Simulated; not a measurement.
**ZnS with Se replacing S: Gradients around a point defect**

Defect: Se replacing S, neutral cell, 64 atoms; a supercell of ZnS (space group P3m1) built from a computed structure from the Materials Project (it need not be an observed phase), with all atoms left at the host's positions.

Space group P3m1 (No. 156); a = 7.6127, c = 24.9110 Å, γ = 120.00°.

```
site  Wyckoff  site symmetry       x       y       z
 Zn1       1a            3m.  0.0000  0.0000  0.1248
 Zn2       3d            .m.  0.0000  0.5000  0.1248
 Zn5       3d            .m.  0.8333  0.6667  0.0003
 Zn7       1b            3m.  0.3333  0.6667  0.0003
 Zn9       3d            .m.  0.1667  0.8333  0.6248
Zn12       1c            3m.  0.6667  0.3333  0.6248
Zn13       3d            .m.  0.1667  0.8333  0.8753
Zn16       1c            3m.  0.6667  0.3333  0.8753
Zn17       3d            .m.  0.8333  0.6667  0.7500
Zn19       1b            3m.  0.3333  0.6667  0.7500
Zn21       1a            3m.  0.0000  0.0000  0.3753
Zn22       3d            .m.  0.0000  0.5000  0.3753
Zn25       3d            .m.  0.8333  0.6667  0.5000
Zn27       1b            3m.  0.3333  0.6667  0.5000
Zn29       3d            .m.  0.1667  0.8333  0.2500
Zn32       1c            3m.  0.6667  0.3333  0.2500
 S33       3d            .m.  0.1667  0.8333  0.3439
 S36       1c            3m.  0.6667  0.3333  0.3439
 S37       3d            .m.  0.1667  0.8333  0.9691
 S40       1c            3m.  0.6667  0.3333  0.9691
 S41       1a            3m.  0.0000  0.0000  0.2185
 S42       3d            .m.  0.0000  0.5000  0.2185
 S45       3d            .m.  0.8333  0.6667  0.5935
 S47       1b            3m.  0.3333  0.6667  0.5935
 S49       3d            .m.  0.8333  0.6667  0.0938
 S51       1b            3m.  0.3333  0.6667  0.0938
 S53       3d            .m.  0.8333  0.6667  0.8438
 S55       1b            3m.  0.3333  0.6667  0.8438
  Se       1a            3m.  0.0000  0.0000  0.4689
 S58       3d            .m.  0.0000  0.5000  0.4689
 S61       3d            .m.  0.1667  0.8333  0.7186
 S64       1c            3m.  0.6667  0.3333  0.7186
```

One atom of each set is listed.

All values are calculated (DFT, PBE, plane waves and PAW, scalar-relativistic, 420 eV cutoff, Γ-centred 3×3×1 k-points, Fermi–Dirac smearing 0.01 eV), not measured.

V_zz is the principal component of the electric field gradient with the largest magnitude, η = (V_xx − V_yy)/V_zz and C_Q = eQV_zz/h.

Moments used: Q(67Zn) = 122.0 mb; Q(33S) = -69.40 mb. A dash for C_Q marks nuclei without such a moment.

The last gradient column comes from a run on the pure host: its own cell of 16 atoms at the same lattice, PBE, 8×8×2 k-points, atoms as given. Small differences can come from the two k-meshes.

Q: List the sites by distance from the defect with their parameters.

A: The run is not spin-polarised.

```json
{"site": "Se", "atoms alike": "1", "distance (Å)": "0.00", "V_zz (10²¹ V/m²)": "0.21", "η": "0.00", "C_Q (MHz)": "–", "V_zz (η) in the pure host": "S -0.005 (0.00)"}
{"site": "Zn25", "atoms alike": "3", "distance (Å)": "2.33", "V_zz (10²¹ V/m²)": "-0.95", "η": "0.13", "C_Q (MHz)": "-2.80", "V_zz (η) in the pure host": "0.059 (0.00)"}
{"site": "Zn21", "atoms alike": "1", "distance (Å)": "2.33", "V_zz (10²¹ V/m²)": "-0.86", "η": "0.00", "C_Q (MHz)": "-2.54", "V_zz (η) in the pure host": "0.057 (0.00)"}
{"site": "S45", "atoms alike": "3", "distance (Å)": "3.80", "V_zz (10²¹ V/m²)": "-0.085", "η": "0.67", "C_Q (MHz)": "0.143", "V_zz (η) in the pure host": "0.046 (0.00)"}
{"site": "S58", "atoms alike": "3", "distance (Å)": "3.81", "V_zz (10²¹ V/m²)": "-0.26", "η": "0.13", "C_Q (MHz)": "0.444", "V_zz (η) in the pure host": "-0.005 (0.00)"}
{"site": "S33", "atoms alike": "3", "distance (Å)": "3.81", "V_zz (10²¹ V/m²)": "0.25", "η": "0.40", "C_Q (MHz)": "-0.418", "V_zz (η) in the pure host": "0.24 (0.00)"}
{"site": "Zn27", "atoms alike": "1", "distance (Å)": "4.46", "V_zz (10²¹ V/m²)": "0.062", "η": "0.00", "C_Q (MHz)": "0.184", "V_zz (η) in the pure host": "0.059 (0.00)"}
{"site": "Zn9", "atoms alike": "3", "distance (Å)": "4.46", "V_zz (10²¹ V/m²)": "-0.009", "η": "0.36", "C_Q (MHz)": "-0.028", "V_zz (η) in the pure host": "-0.010 (0.00)"}
{"site": "Zn22", "atoms alike": "3", "distance (Å)": "4.46", "V_zz (10²¹ V/m²)": "0.075", "η": "0.06", "C_Q (MHz)": "0.220", "V_zz (η) in the pure host": "0.057 (0.00)"}
{"site": "Zn7", "atoms alike": "1", "distance (Å)": "12.47", "V_zz (10²¹ V/m²)": "0.068", "η": "0.00", "C_Q (MHz)": "0.202", "V_zz (η) in the pure host": "0.057 (0.00)"}
{"site": "S40", "atoms alike": "1", "distance (Å)": "13.20", "V_zz (10²¹ V/m²)": "0.21", "η": "0.00", "C_Q (MHz)": "-0.355", "V_zz (η) in the pure host": "0.18 (0.00)"}
```

The nearest sites are listed, then the nearest (where missing) and the farthest of each element: 11 of 32 sites, with |V_zz| up to 0.32 on the others.

Against the pure host, among the host's own atoms, the gradient tensor moves most on Zn25 at 2.33 Å, by 0.93 along its most changed direction (V_zz from 0.059 to -0.95, now along another axis); on S40, the farthest listed (13.20 Å), it moves by 0.03. On Zn25 the largest value lies along another axis than in the host, so the two V_zz can't be compared directly. On Zn21 the defect's part outweighs the host's, and V_zz turns sign along the same axis.

The impurity has 4 Zn at 2.33 Å.

The defect repeats with the cell of 64 atoms, so it feels its images. S58, Zn27, Zn22, Zn7 and S40 lie about as near to a second image as to the first, so V_zz and η there (zeros too) aren't those beside a lone defect. The neighbours have not yet relaxed around the defect (largest force 0.81 eV/Å), and relaxing can change the values around it severalfold.

Of two timed runs behind this (inputs of 16 to 64 atoms), the shorter needed 26 s of wall time and the longer 97 s, on 4 threads of Arm Neoverse V1. Launch command: `dft run input.yaml --threads 4 --pin off --max-ram 8192MiB --backend cpu --events-out ev --progress --plain --runs-dir out`. The machines were shared, so the times are rough. The program was a development build.
